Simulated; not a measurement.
A plane-wave DFT run (scalar-relativistic PAW potentials unless the input names others): input and command.

```yaml
crystal:
  lattice:
    - [-3.6881078619, 0.0658047268, 0.0573614233]
    - [-0.1494842097, 3.9108081075, 5.8177666874]
    - [0.0178747562, 3.6915483641, -5.6674663926]
  atoms:
    - { symbol: Zr, position: [0.971474132, 0.5213274422, 0.5114738078] }
    - { symbol: Zr, position: [1.0227768092, -0.0095189219, 0.0037838394] }
    - { symbol: Zr, position: [0.4779974001, 0.4881834052, -0.0003084579] }
    - { symbol: Zr, position: [0.5205447381, -0.0310619768, 0.5001701757] }
    - { symbol: O, position: [0.0249174253, 0.3502125239, 0.1262477374] }
    - { symbol: O, position: [0.0139194841, 0.8718616469, 0.6636686257] }
    - { symbol: O, position: [1.0101839626, 0.6016453959, 0.9228667384] }
    - { symbol: O, position: [1.0552807051, 0.0731879527, 0.4252108665] }
    - { symbol: O, position: [0.4735132087, 0.6593276397, 0.3462329059] }
    - { symbol: O, position: [0.4821003652, 0.1490276767, 0.8449737023] }
    - { symbol: O, position: [0.4600650254, 0.3992719949, 0.5799844378] }
    - { symbol: O, position: [0.4872267442, 0.9265352206, 0.075695621] }
basis:
  ecutwfc: "800 eV"
kpoints:
  mp_grid: { grid: [6, 4, 4] }
hamiltonian:
  xc: pbe
  pseudopotentials: { kind: nc }
scf:
  occupations: { method: gaussian, width: 0.05 }
output:
  forces: true
  eigenvalues: true
  stress: true
```

```bash
dft run input.yaml --threads 2 --pin off --max-ram 5120MiB --backend cpu --events-out ev --progress --plain --runs-dir out
```

Abridged log:
```
Warning: basis.ecutwfc = 800 eV is below the records' recommended 1240 eV, and the density's cutoff is lower with it unless basis.ecutrho_ratio is high enough to keep the records' density cutoff: compare with a run at a higher cutoff
Basis set: ecut = 800 eV, 8265 PW (Γ), exchange–correlation on 72×144×128 points (8 copies of the dense FFT grid, shifted against one another)
Bands: 60, of which v1, the nominal top of the filled ones, is band 48 counted from 1 (47 counted from 0)
Symmetry: 1 space group operations
k-points: 52 of 96 (time reversal used)
SCF iter   1: F=—  HF=-9234.533689 eV  |F-HF|=—  |Δ(HF+E_count)|=         —  Δρ=5.62e-2  dr2=3.65e0  ethr=3.10e-3  ⟨swp⟩=7.7  Hψ=14718  notcnv=0
SCF iter   2: F=—  HF=-9234.011358 eV  |F-HF|=—  |Δ(HF+E_count)|=   5.22e-1  Δρ=3.15e-2  dr2=1.28e0  ethr=3.10e-3  ⟨swp⟩=2.8  Hψ=5200  notcnv=0  defer=239
SCF iter   3: F=—  HF=-9233.958907 eV  |F-HF|=—  |Δ(HF+E_count)|=   5.25e-2  Δρ=2.09e-2  dr2=6.10e-1  ethr=1.33e-3  ⟨swp⟩=3.3  Hψ=5054  notcnv=0  defer=83
automatic band count: iteration 3 solves 57 bands in place of 60: the levels show a gap, and the empty bands left out lie too high to hold charge; the band table lists the bands solved (type scf.n_extra_bands for more)
SCF iter   4: F=—  HF=-9233.866572 eV  |F-HF|=—  |Δ(HF+E_count)|=   9.23e-2  Δρ=3.79e-3  dr2=2.39e-2  ethr=6.35e-4  ⟨swp⟩=3.0  Hψ=5409  notcnv=0  defer=165
SCF iter   5: F=—  HF=-9233.882073 eV  |F-HF|=—  |Δ(HF+E_count)|=   1.55e-2  Δρ=3.01e-3  dr2=1.23e-2  ethr=2.49e-5  ⟨swp⟩=2.0  Hψ=4735  notcnv=0  defer=114
automatic band count: iteration 5 solves 56 bands in place of 57: the levels show a gap, and the empty bands left out lie too high to hold charge; the band table lists the bands solved (type scf.n_extra_bands for more)
SCF iter   6: F=—  HF=-9233.882253 eV  |F-HF|=—  |Δ(HF+E_count)|=   1.80e-4  Δρ=7.11e-4  dr2=7.23e-4  ethr=1.28e-5  ⟨swp⟩=2.0  Hψ=4295  notcnv=0  defer=114
SCF iter   7: F=—  HF=-9233.883233 eV  |F-HF|=—  |Δ(HF+E_count)|=   9.80e-4  Δρ=2.72e-4  dr2=8.72e-5  ethr=7.53e-7  ⟨swp⟩=2.0  Hψ=4568  notcnv=0  defer=114
SCF iter   8: F=—  HF=-9233.883693 eV  |F-HF|=—  |Δ(HF+E_count)|=   4.60e-4  Δρ=1.91e-4  dr2=4.97e-5  ethr=9.08e-8  ⟨swp⟩=2.8  Hψ=6321  notcnv=0  defer=114
SCF iter   9: F=—  HF=-9233.883691 eV  |F-HF|=—  |Δ(HF+E_count)|=   1.42e-6  Δρ=4.88e-5  dr2=3.19e-6  ethr=5.17e-8  ⟨swp⟩=2.1  Hψ=4276  notcnv=0  defer=114
SCF iter  10: F=—  HF=-9233.883694 eV  |F-HF|=—  |Δ(HF+E_count)|=   2.97e-6  Δρ=1.75e-5  dr2=4.34e-7  ethr=3.32e-9  ⟨swp⟩=2.0  Hψ=4456  notcnv=0  defer=114
SCF iter  11: F=—  HF=-9233.883694 eV  |F-HF|=—  |Δ(HF+E_count)|=   1.34e-7  Δρ=1.20e-5  dr2=1.82e-7  ethr=1.04e-10  ⟨swp⟩=16.2  Hψ=17379  notcnv=0
SCF iter  12: F=-9233.883694 eV  HF=-9233.883694 eV  |F-HF|=1.01e-8  |Δ(HF+E_count)|=   1.30e-8  Δρ=4.33e-6  dr2=2.79e-8  ethr=1.04e-10  ⟨swp⟩=6.0  Hψ=11899  notcnv=0
SCF 1 converged in 12 iterations: F = -9233.883694 eV  dr2 = 2.79e-8
SCF converged after 12 iterations
Free energy (F): -9233.883694 eV
Harris-Foulkes:  -9233.883694 eV  (|F-HF|=1.01e-8)
Internal energy: -9233.883694 eV  (E = F + TS)
E sigma→0 (E₀):  -9233.883694 eV
Fermi energy:    10.574380 eV
--- Forces (eV/Å), atoms counted from 1 ---
  atom   1  Zr    -0.53877574    -0.86659394    -0.01074960
  atom   2  Zr     1.67670740     0.96234264     2.91587781
  atom   3  Zr    -0.23597255    -1.80870133    -1.67719083
  atom   4  Zr    -0.36029865     2.65613895     0.79826966
  atom   5  O      0.70406077     1.55920987    -1.93489464
  atom   6  O      0.51623557    -2.07909026    -2.56620869
  atom   7  O      1.15220008    -0.12320297     0.87641201
  atom   8  O      2.13223956    -0.82733336     0.70652304
  atom   9  O     -0.79934132    -0.73770106    -0.36407598
  atom  10  O     -0.45636252     0.15563501     1.50220007
  atom  11  O     -1.15744012     1.12360782     1.62266629
  atom  12  O     -2.63326916    -0.01430816    -1.86880394
--- Stress (GPa, compression-positive) ---
      -13.720426       4.368118       3.943372
        4.368118     -15.130420       0.440253
        3.943372       0.440253     -17.262073
  P = ⅓ Tr σ = -15.3710 GPa (-153.710 kbar)
```

Apart from outputs and empty bands, the input differs from a reference run on usual settings in basis.ecutwfc: 420 → "800 eV"; hamiltonian.pseudopotentials: not typed → {"kind": "nc"}. The reference, at the same geometry (not necessarily relaxed), gave pressure -15.71 GPa, largest force 3.495 eV/Å, gap on the mesh 2.89 eV. This run converged in 12 SCF iterations (reference: 9) with a total energy on another zero, pressure -15.37 GPa, largest force 3.499 eV/Å, gap on the mesh 2.87 eV. Its cutoff is looser than usual. The Hamiltonian differs as well, so the change in the result can't be put down to that alone.

It took 61 s on 2 threads of Arm Neoverse V2, on a shared host, peak memory 0.94 GiB.